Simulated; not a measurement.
## What moves the pressure of Y?

```yaml
crystal:
  lattice:
    - [0.00000, 2.48500, 2.48500]
    - [2.48500, 0.00000, 2.48500]
    - [2.48500, 2.48500, 0.00000]
  atoms:
    - { symbol: Y, position: [0.00000, 0.00000, 0.00000] }
```

The cell is COD entry 1534898, as deposited and not checked against the literature; nothing was relaxed.

Level of theory: DFT, PBE, all-electron LAPW, scalar-relativistic.

Settings: a Γ-centred 13×13×13 k mesh, Fermi–Dirac smearing of 0.05 eV, basis error target 1 meV/atom, no spin polarisation.

In this reference run the pressure is 2.4 GPa (positive in compression). Each change below is made alone, on the same k mesh, with fractional coordinates held unless an atom is moved; x, y and z are the Cartesian axes.

Question: Order the changes by the shift of the pressure, most negative first.
A. functional lda
B. no relativity
C. volume scaled by 1.03
D. volume scaled by 0.97
E. functional r2scan
F. functional pbesol

Answer: A (-4.1 GPa), F (-2.2 GPa), C (-1.3 GPa), B (-0.2 GPa), E (+0.9 GPa), D (+1.5 GPa).

Cost: 7 timed runs behind this needed 3.4 to 5.5 s of wall time each (median 4.2 s), on one thread of Arm Neoverse V2 (where recorded). Some hosts were shared, and the program was a development build.
